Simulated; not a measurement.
# HfS2: band gap under strain, part 2 of 2

Plane waves, PAW. Earlier steps stand in the parts before.

## Step 5: -3.5 % shear in the xy plane: PBE

The symmetry is P-1 (No. 2, triclinic); conventional cell a = 3.576 Å, b = 3.631 Å, c = 5.879 Å, α = 90.0°, β = 90.0°, γ = 118.5°, 22.36 Å³ an atom. Around Hf lie 6 S at 2.53–2.56 Å; around S lie 3 Hf at 2.53–2.56 Å.

The input, input.yaml:

```yaml
crystal:
  lattice:
    - [3.6302450469, -0.0631662638, 0.0]
    - [-1.8698261126, 3.1754675645, 0.0]
    - [0.0, 0.0, 5.8787062702]
  atoms:
    - { symbol: Hf, position: [0.0, 0.0, 0.0] }
    - { symbol: S, position: [0.6709271667, 0.3335788668, 0.7553533415] }
    - { symbol: S, position: [0.3290728333, 0.6664211332, 0.2446466585] }
kpoints:
  mp_grid: { grid: [12, 12, 4] }
  band_path:
    path:
      - [0.0, 0.0, 0.0]
      - [0.5, 0.0, 0.0]
      - [0.3333333333, 0.3333333333, 0.0]
      - [0.0, 0.0, 0.5]
      - [0.5, 0.0, 0.5]
      - [0.3333333333, 0.3333333333, 0.5]
      - [0.0, 0.25, 0.25]
      - [-0.072917, -0.026042, 0.0]
      - [0.5, 0.5, 0.5]
    npoints: 1
hamiltonian:
  xc: pbe
scf:
  occupations: { method: fermi_dirac, width: 0.02 }
  n_extra_bands: 4
output:
  forces: true
  stress: true
  eigenvalues: true
  write_density: true
  write_potential: true
  elf: true
  volumetric_format: npy
```

Started as:

```sh
$ dft run input.yaml --threads 4 --pin off --max-ram 5529MiB --backend cpu --events-out ev --progress --plain --runs-dir out
```

Standard output:

```text
Warning: RAYON_NUM_THREADS=4 ignored (pool sized by the plan → 4); use --threads N
scf.n_extra_bands = 4 over 19 filled bands (N_el = 38.0): the run solves 23 bands
Engine: dft, x86_64-unknown-linux-gnu
Pseudopotentials: kind: paw
Pseudopotential: Hf, paw, valence charge 26, recommended cutoff 420 eV (normal), Hf.paw
Pseudopotential: S, paw, valence charge 6, recommended cutoff 420 eV (normal), S.paw
Functional definition: PBE
  parameter kappa = 0.804
  parameter beta = 0.06672455060314922
  exchange = pbe_x(kappa = kappa, mu = beta*pi^2/3)
  correlation = pbe_c(beta = beta)
Crystal: 3 atoms, lattice volume = 67.074 Å³
Basis set: ecut = 420 eV, 1321 PW (Γ), exchange–correlation on 50×50×80 points (8 copies of the dense FFT grid, shifted against one another)
Bands: 23, of which v1, the nominal top of the filled ones, is band 19 counted from 1 (18 counted from 0)
Symmetry: 2 space group operations
Space group: P-1 (ITA 2), of the structure as read, at distance tolerance 4.1e-5 Å
k-points: 292 of 576
Non-local potential: Hf, projectors of the file, l = 0: 3, l = 1: 2, l = 2: 2, l = 3: 3
Non-local potential: S, projectors of the file, l = 0: 2, l = 1: 2, l = 2: 2
PAW form: soft (Blöchl's): semilocal exchange-correlation on the pseudo side does not see the compensation charge
PAW one-centre angular grid: Hf, 590 points (default); XC on 64 Gauss nodes
PAW one-centre angular grid: S, 110 points (default); XC on 64 Gauss nodes
Initial density: superposition of atomic densities (neutral atoms: chi_scale 0, normalization atom), corrected by the library's trained network
Initial wavefunctions: pseudopotential atomic-orbital guess
Functional: x = pbe(κ = 0.804, μ = 0.2195149727645171), c = pbe(β = 0.06672455060314922)
SCF iter   1: F=—  HF=-17530.156009 eV  |F-HF|=—  |Δ(HF+E_count)|=         —  Δρ=1.42e-3  dr2=6.60e-4  ethr=1.77e-3  ⟨swp⟩=6.0  Hψ=28753  notcnv=0
preconditioner: auto → Resta (q_TF=auto, 2.482 Å⁻¹)  ε∞=5.5  [insulator: Δε(μ)=0.965 eV  Ē_g=11.733 eV  σ=0.020 eV  W_gap=1.00  n_scr=22 (ndim 8)  ℏωp=24.8 eV  f_vac=0.071  D(μ)=0.00/eV (n_scr^D=0)  ε∞_Penn≈5.5]
SCF iter   2: F=—  HF=-17530.155571 eV  |F-HF|=—  |Δ(HF+E_count)|=   4.38e-4  Δρ=8.39e-4  dr2=2.49e-4  ethr=1.74e-6  ⟨swp⟩=2.8  Hψ=15213  notcnv=0
SCF iter   3: F=—  HF=-17530.155908 eV  |F-HF|=—  |Δ(HF+E_count)|=   3.36e-4  Δρ=1.58e-4  dr2=4.21e-5  ethr=6.56e-7  ⟨swp⟩=2.0  Hψ=11478  notcnv=0
SCF iter   4: F=—  HF=-17530.155912 eV  |F-HF|=—  |Δ(HF+E_count)|=   3.96e-6  Δρ=9.48e-5  dr2=1.66e-5  ethr=1.11e-7  ⟨swp⟩=3.0  Hψ=14722  notcnv=0
SCF iter   5: F=—  HF=-17530.155917 eV  |F-HF|=—  |Δ(HF+E_count)|=   4.91e-6  Δρ=7.43e-5  dr2=6.39e-6  ethr=4.38e-8  ⟨swp⟩=2.0  Hψ=10815  notcnv=0
SCF iter   6: F=—  HF=-17530.155917 eV  |F-HF|=—  |Δ(HF+E_count)|=   3.80e-8  Δρ=1.81e-5  dr2=2.85e-7  ethr=1.68e-8  ⟨swp⟩=2.0  Hψ=10987  notcnv=0
SCF iter   7: F=-17530.155917 eV  HF=-17530.155917 eV  |F-HF|=1.47e-8  |Δ(HF+E_count)|=   6.06e-7  Δρ=6.27e-6  dr2=4.48e-8  ethr=2.63e-10  ⟨swp⟩=9.7  Hψ=50489  notcnv=0
SCF 1 converged in 7 iterations: F = -17530.155917 eV  dr2 = 4.48e-8
NSCF: frozen V_eff on 9 k-points
SCF converged after 7 iterations
Free energy (F): -17530.155917 eV
Harris-Foulkes:  -17530.155917 eV  (|F-HF|=1.47e-8)
Internal energy: -17530.155917 eV  (E = F + TS)
E sigma→0 (E₀):  -17530.155917 eV
Fermi energy:    9.577106 eV
--- Per-component energies (eV) ---
  E_band       = -209.655227
  E_kinetic    = 634.746137
  E_local      = -8203.859644  (includes V_loc(G=0)·N_el)
  E_nonlocal   = -1186.821950
  E_hartree    = 3786.100043
  E_xc         = -494.250926
  E_vxc        = -440.995226  (∫ρ·V_xc dr)
  E_paw        = -8127.457571  (= ΣΔE_a)
  E_vpaw       = 1415.083426  (= ΣTr[D̂ρ^β])
  E_aug_tail   = 0.000002  (compensation charges beyond the density's cutoff)
  E_ewald      = -3938.612007
  E_smearing   = -0.000000  (= −TS)
  E_closure    = -0.000000  (closes the sum)
  Σ components = -17530.155917   (vs F -17530.155917, Δ=0.00e0)
--- Forces (eV/Å), atoms counted from 1 ---
  atom   1  Hf     0.00000000     0.00000000     0.00000000
  atom   2  S      0.01107853     0.00046787    -0.12238347
  atom   3  S     -0.01107853    -0.00046787     0.12238347
  max |Σ_I F_I| component: 0.00e0 eV/Å
--- Stress (GPa, compression-positive) ---
        1.818783       1.977167      -0.148161
        1.977167       1.933893      -0.008126
       -0.148161      -0.008126       2.701068
  P = ⅓ Tr σ = 2.1512 GPa (21.512 kbar)
--- Band table (eV; the first three rows and the last of 292) ---
  k-point 0: bands = ["-52.9791", "-21.6695", "-21.5590", "-21.5490", "-4.1100", "-3.1046", "-2.9376", "-2.9206", "-2.9185", "-2.9083", "-2.9079", "-2.8953", "-2.1856", "4.2566", "6.1042", "6.3196", "8.8412", "9.0332", "9.0673", "10.8403", "11.1280", "11.6287", "14.3745"]
  k-point 1: bands = ["-52.9791", "-21.6697", "-21.5590", "-21.5490", "-4.0084", "-3.1358", "-2.9376", "-2.9206", "-2.9185", "-2.9082", "-2.9079", "-2.8953", "-2.3399", "4.7102", "6.1230", "6.3403", "8.1841", "8.7802", "8.9740", "10.8188", "11.1101", "11.8131", "14.5877"]
  k-point 2: bands = ["-52.9791", "-21.6698", "-21.5590", "-21.5490", "-3.8773", "-3.1941", "-2.9376", "-2.9206", "-2.9185", "-2.9082", "-2.9078", "-2.8953", "-2.4918", "5.3862", "6.1426", "6.3620", "7.2184", "8.7180", "8.9048", "10.7955", "11.0902", "11.8935", "14.8176"]
  k-point 291: bands = ["-52.9732", "-21.7446", "-21.6333", "-21.5875", "-3.0638", "-2.9284", "-2.9272", "-2.9208", "-2.9195", "-2.9117", "-2.9048", "-2.9014", "-2.1921", "3.9974", "5.5093", "6.5110", "6.6801", "8.0856", "8.1046", "10.0455", "12.8938", "13.1543", "14.8215"]
```

Wall time 5 s (4 threads of Intel Xeon Platinum 8488C (Sapphire Rapids), shared host); peak memory 0.68 GiB.

Gap with PBE: 0.97 eV, valence top at (-0.07, -0.03, 0.00), conduction bottom at (0.50, 0.50, 0.50). Least direct gap: 1.77 eV.

Near the gap, in eV above the top of the last filled band v; c is the band after it:

```
point    v−1      v     c   c+1
    Γ  -0.05  -0.01  1.76  2.05
    M  -1.91  -1.54  1.14  3.91
    K  -2.11  -1.71  2.50  3.54
    A  -0.36  -0.17  1.72  2.01
    L  -1.28  -0.90  1.06  3.92
    H  -1.92  -1.81  2.70  3.23
```

Density in a lattice plane of the grid's cell (edges 3.63 and 5.88 Å, at 0.000 of the third edge), which holds Hf.

Ten even steps from ' ' (0.01 e/Å³) to '@' (35.47 e/Å³):
```
**++::                  ::++
::..                      ..
                            
                            
                            
                            
                            
                            
                            
                            
                            
                            
                            
                            
                            
                            
                            
::..                      ..
**++::                  ::++
@@##--                  --##
```
Columns run along the first of these edges and rows up along the second, over one cell in 14 and 20 even steps from the bottom left corner. Atoms in the plane (fractional): Hf at (0.00, 0.00).

ELF in the same plane.

Ten even steps from ' ' (0.00) to '@' (0.84):
```
@@@@@@**::..------..::**@@@@
@@@@##--..--****++--..--##@@
====::..--**%%%%%%**--..::==
    ..--**%%@@@@@@%%**::..  
    ..==##%%@@@@@@%%##==..  
    ::==##%%@@@@@@%%##==..  
    ..--++##%%%%%%##++--..  
      ..--==++**++==::..    
          ..........        
                            
          ..........        
      ..::==++**++==--..    
    ..--++##%%%%%%##++--..  
    ..==##%%@@@@@@%%##==::  
    ..==##%%@@@@@@%%##==..  
    ..::**%%@@@@@@%%**--..  
====::..--**%%%%%%**--..::==
@@@@##--..--++****--..--##@@
@@@@@@**::..------..::**@@@@
%%@@@@##::....::....::##@@@@
```
Columns run along the first of these edges and rows up along the second, over one cell in 14 and 20 even steps from the bottom left corner. Atoms in the plane (fractional): Hf at (0.00, 0.00).

Both are smooth fields of the valence electrons: close to the nuclei they are not physical.

The highest ELF values outside the cores: 0.92 beside S, off the lines to its neighbours, 0.9 Å from S.

## Step 6: -3.5 % shear in the xy plane: r2SCAN

input.yaml: that of step 5 with these lines changed.

```diff
@@ -24,5 +24,5 @@
 hamiltonian:
-  xc: pbe
+  xc: r2scan
 scf:
-  occupations: { method: fermi_dirac, width: 0.02 }
+  occupations: { method: fixed }
   n_extra_bands: 4
@@ -32,5 +32 @@
   eigenvalues: true
-  write_density: true
-  write_potential: true
-  elf: true
-  volumetric_format: npy
```

Started as:

```sh
$ dft run input.yaml --threads 4 --pin off --max-ram 5529MiB --backend cpu --events-out ev --progress --plain --runs-dir out
```

Standard output, cut to the lines that bear on the results:

```text
Warning: RAYON_NUM_THREADS=4 ignored (pool sized by the plan → 4); use --threads N
scf.n_extra_bands = 4 over 19 filled bands (N_el = 38.0): the run solves 23 bands
[...]
[... 4 set-up lines as earlier in the session ...]
[...]
Crystal: 3 atoms, lattice volume = 67.074 Å³
Basis set: ecut = 500 eV, 1725 PW (Γ), exchange–correlation on 108×108×180 points (64 copies of the dense FFT grid, shifted against one another)
Bands: 23, of which v1, the nominal top of the filled ones, is band 19 counted from 1 (18 counted from 0)
[... 2 set-up lines as earlier in the session ...]
k-points: 292 of 576
[...]
SCF iter   1: F=—  HF=-17550.064219 eV  |F-HF|=—  |Δ(HF+E_count)|=         —  Δρ=6.48e-3  dr2=2.17e-2  dr2_τ=6.19e-2  ethr=1.77e-3  ⟨swp⟩=5.0  Hψ=25859  notcnv=0  defer=576
[...]
SCF iter   8: F=-17550.080438 eV  HF=-17550.080438 eV  |F-HF|=7.93e-10  |Δ(HF+E_count)|=   1.14e-8  Δρ=1.96e-6  dr2=4.09e-9  dr2_τ=5.39e-10  ethr=2.63e-10  ⟨swp⟩=6.8  Hψ=28804  notcnv=0
[...]
NSCF: frozen V_eff on 9 k-points
SCF converged after 8 iterations
Free energy (F): -17550.080438 eV
[...]
E sigma→0 (E₀):  -17550.080438 eV
Fermi energy:    8.846210 eV
[...]
--- Forces (eV/Å), atoms counted from 1 ---
  atom   1  Hf     0.00000000     0.00000000     0.00000000
  atom   2  S     -0.00133439     0.00025051     0.03713339
  atom   3  S      0.00133439    -0.00025051    -0.03713339
[...]
--- Stress (GPa, compression-positive) ---
        0.970321       2.155716      -0.093858
        2.155718       1.096398      -0.008111
       -0.093858      -0.008112       0.959717
  P = ⅓ Tr σ = 1.0088 GPa (10.088 kbar)
--- Band table (eV; the first three rows and the last of 292) ---
[... band rows left out ...]
[...]
```

Wall time 10 s (4 threads of Intel Xeon Platinum 8488C (Sapphire Rapids), shared host); peak memory 0.87 GiB.

Gap with r2SCAN: 1.28 eV, valence top at (-0.07, -0.03, 0.00), conduction bottom at (0.50, 0.50, 0.50). Least direct gap: 2.09 eV.

Stress along x, y, z: 0.97, 1.10, 0.96 GPa (compression positive); off the diagonal xy, xz, yz: 2.16, -0.09, -0.01 GPa.

## Step 7: -3.5 % shear in the xy plane: HSE06

input.yaml: that of step 6 with these lines changed.

```diff
@@ -10,3 +10,3 @@
 kpoints:
-  mp_grid: { grid: [12, 12, 4] }
+  mp_grid: { grid: [6, 6, 4] }
   band_path:
@@ -24,3 +24,3 @@
 hamiltonian:
-  xc: r2scan
+  xc: hse06
 scf:
```

Started as:

```sh
$ dft run input.yaml --threads 4 --pin off --max-ram 5529MiB --backend cpu --events-out ev --progress --plain --runs-dir out
```

Standard output, cut to the lines that bear on the results:

```text
Warning: output.stress: scf.convergence.dr2_threshold = 1e-7 eV (the SCF's general default) is looser than the 3e-10 eV advised for a printed stress (1e-10 eV for each atom of the cell: 3). What an SCF threshold leaves in a stress goes as its square root, and in the free energy as the [...]
Warning: output.stress: scf.exx.energy_threshold = 1e-6 eV is looser than the 3e-8 eV advised for a stress under a hybrid functional (1e-8 eV for each atom of the cell: 3). Every SCF of the exchange loop can meet its threshold on dr2 while the loop round them stops early: no threshold on [...]
Warning: RAYON_NUM_THREADS=4 ignored (pool sized by the plan → 4); use --threads N
scf.n_extra_bands = 4 over 19 filled bands (N_el = 38.0): the run solves 23 bands
[...]
[... 4 set-up lines as earlier in the session ...]
[...]
davidson cushion auto → on  (no smearing: the cushion is to keep the highest requested band from converging to the state above it; pin scf.eigensolver.cushion to override)
[...]
Frozen-core exchange: fock
[...]
SCF iter   2: F=-17531.839960 eV  HF=-17531.839960 eV  |F-HF|=2.40e-10  |Δ(HF+E_count)|=  7.28e-11  Δρ=7.02e-7  dr2=6.68e-10  ethr=7.04e-12  ⟨swp⟩=4.0  Hψ=5965  notcnv=0
[...]
hybrid outer 3: dexx = +1.803e-9 eV, tail = 1.72e-9 eV, Δε = 1.00e-4 eV (about 2.06e-5 eV left of the loop's levels), ΔF = 4.82e-6 eV/Å (tail 3.39e-4)
NSCF: frozen V_eff on 9 k-points
hybrid SCF converged: 3 outer / 15 inner (+4 warm-up), last move |dexx| = 1.80e-9 eV, tail = 1.72e-9 eV
Stability not checked: this state was not tested for a lower state beside it, because the functional holds exact exchange (a hybrid, or Hartree-Fock), whose exchange loop this test does not read (fock_operator; see scf.lower_state_search)
Free energy (F): -17531.839960 eV
Frozen-core exchange: fock
[...]
E sigma→0 (E₀):  -17531.839960 eV
Fermi energy:    8.538819 eV
[...]
--- Forces (eV/Å), atoms counted from 1 ---
  atom   1  Hf     0.00000000     0.00000000     0.00000000
  atom   2  S      0.00042794     0.00047652     0.05976217
  atom   3  S     -0.00042794    -0.00047652    -0.05976217
[...]
--- Stress (GPa, compression-positive) ---
        1.195222       2.141332      -0.091856
        2.141332       1.332141      -0.008706
       -0.091856      -0.008706       1.451273
  P = ⅓ Tr σ = 1.3262 GPa (13.262 kbar)
--- Band table (eV; the first three rows and the last of 76) ---
[... band rows left out ...]
[...]
```

It took 67 s on 4 threads of Intel Xeon Platinum 8488C (Sapphire Rapids), shared host; peak memory 2.6 GiB.

HSE06 gives an indirect gap of 1.78 eV, from (-0.07, -0.03, 0.00) to (0.50, 0.50, 0.50); the least direct gap is 2.69 eV.

## Step 8: Results

The summary covers parts 1 to 2.

Least gap in eV (negative: overlap):

| state | PBE | r2SCAN | HSE06 |
| --- | --- | --- | --- |
| +3.2 % biaxial strain in x and y, z held | 1.23 | 1.55 | 2.09 |
| -3.5 % shear in the xy plane | 0.97 | 1.28 | 1.78 |

Where both were run, the HSE06 gap lies +0.81 to +0.85 eV from PBE's, each on its own k points. In PBE the gap is least under -3.5 % shear in the xy plane (0.97 eV) and largest under +3.2 % biaxial strain in x and y, z held (1.23 eV). Spin-orbit coupling is left out of the table, though the cell holds Hf (Z = 72); in an element this heavy it can shift bands and gaps by tenths of an eV.
